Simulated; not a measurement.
Crystal: ZrO2.

```
Zr O
1.0
     6.63501   -1.99278    0.00000
     6.63501    1.99278    0.00000
    -2.07637    0.00000    6.74435
Zr O
4 8
Direct
  0.89898 0.89898 0.78825
  0.80723 0.80723 0.21205
  0.19277 0.19277 0.78795
  0.10102 0.10102 0.21175
  0.94100 0.94100 0.12189
  0.35592 0.35592 0.79075
  0.87017 0.87017 0.49545
  0.73976 0.73976 0.85403
  0.26024 0.26024 0.14597
  0.12983 0.12983 0.50455
  0.64408 0.64408 0.20925
  0.05900 0.05900 0.87811
```

The cell comes from a database or a generator and needn't be the stable form of this composition.

| Property | Result |
| --- | --- |
| Program | unnamed code |
| Task | single point |
| Functional | PBE |
| Potentials or basis | built-in PAW |
| Cutoff | 420 eV (not typed: the program's choice for these potentials) |
| k mesh | 7 × 7 × 4 |
| Occupations | fermi-dirac, width 0.05 eV |
| Spin | no spin polarisation |

On this cell: pressure 2.5 GPa; largest force 0.086 eV/Å; band gap on the k mesh 4.43 eV, indirect (least direct gap 4.64 eV).

The same run follows on a disturbed copy (atoms moved at random, drawn with an rms of 0.05 Å):

```
Zr O
1.0
     6.63501   -1.99278    0.00000
     6.63501    1.99278    0.00000
    -2.07637    0.00000    6.74435
Zr O
4 8
Cartesian
  10.3537 0.0479 5.2988
  10.2426 -0.0067 1.4440
  0.8898 -0.0288 5.3783
  0.8955 -0.0502 1.4042
  12.2477 -0.0197 0.8134
  3.0856 -0.0027 5.2944
  10.4951 -0.0595 3.3681
  8.0819 0.0094 5.7396
  3.1368 -0.0314 0.9877
  0.6557 -0.0350 3.4610
  8.1238 -0.0462 1.4542
  -1.0490 0.0822 5.8861
```

Q: What changes?

A: The energy moves by +25.7 meV/atom; pressure 3.0 GPa; largest force 2.209 eV/Å; band gap on the k mesh 4.14 eV, indirect (least direct gap 4.30 eV).

Forces on the atoms (eV/Å):
```
Zr  -2.177 -0.280  0.246
Zr   0.896 -0.328  0.173
Zr   1.622  0.362 -1.428
Zr  -0.522  0.143  1.717
O   -0.179 -0.076  0.352
O    0.347  0.292  0.249
O    0.247  0.071 -1.460
O   -0.481 -0.410  0.560
O   -0.006  0.175  0.030
O    0.043 -0.009 -1.167
O   -0.268  0.187 -0.241
O    0.477 -0.126  0.968
```

Stress tensor (GPa, compression positive):
```
 5.48 -0.64  0.56
-0.64  2.06  0.22
 0.56  0.22  1.52
```

Caveats: odd divisions of the mesh miss points on the zone boundary, where band edges often lie, so the gap on the mesh can be too wide.

A k mesh can miss the band edges.

Run times: of two timed runs behind this (PBE single point; inputs of 12 atoms), the shorter needed 7.4 s of wall time and the longer 22 s, on 4 threads of Arm Neoverse V2. Launch command: `dft run input.yaml --threads 4 --pin off --max-ram 11264MiB --backend cpu --events-out ev --progress --plain --runs-dir out`. The hosts were shared, and the program was a development build.
